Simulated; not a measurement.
Method: DFT PBE, scalar-relativistic, plane waves, PAW. All cells share a 420 eV cutoff and Γ-centred k meshes spaced at most about 0.3 Å⁻¹ (about 0.25 or finer for metals, 2π included). No spin polarisation.

These are static total energies at zero pressure.

Question: Order these relaxed structures of LiBe by energy, lowest first, with the energy over the lowest of them.
A.

Space group P-3m1 (No. 164). a = 2.444 Å, b = 2.444 Å, c = 8.654 Å, α = 90.00°, β = 90.00°, γ = 120.00°
```tsv
atom	site	symmetry	x	y	z
Li	2d	3m.	0.3333	0.6667	0.8557
Be	2d	3m.	0.3333	0.6667	0.3975
```

B.

Space group Pmmn:1 (No. 59). a = 2.628 Å, b = 2.714 Å, c = 6.792 Å, α = 90.00°, β = 90.00°, γ = 90.00°
```tsv
atom	site	symmetry	x	y	z
Li	2b	mm2	0.5000	0.0000	0.1738
Be	2b	mm2	0.5000	0.0000	0.5707
```

C.

Space group R-3m:H (No. 166). a = 2.400 Å, b = 2.400 Å, c = 13.006 Å, α = 90.00°, β = 90.00°, γ = 120.00°
```csv
atom,site,symmetry,x,y,z
Li,3a,-3m,0.0000,0.0000,0.0000
Be,3b,-3m,0.6667,0.3333,0.8333
```

Answer: B (0 meV/atom), A (102 meV/atom), C (125 meV/atom). Forms: B Pmmn; A P-3m1; C CuPt (L1_1) type, R-3m. Counting all near atoms (those within 1.25 times the shortest distance at each site; a plus sign parts nearer from farther groups): B has Li 9+4, Be 4+6; A has Li 9+3, Be 12; C has Li 12, Be 12. Origin: A and C, invented; B, reached from a Materials Project cell (its symmetry changed). Even the lowest of the cells shown lies +0.14 eV/atom against the elements.

The k mesh leaves some 4 meV/atom of noise in the energy of each metallic cell. Cells relaxed within their symmetry can be saddle points. Some structure types and database cells were kept out of the candidates from the start, so a known form may be missing.
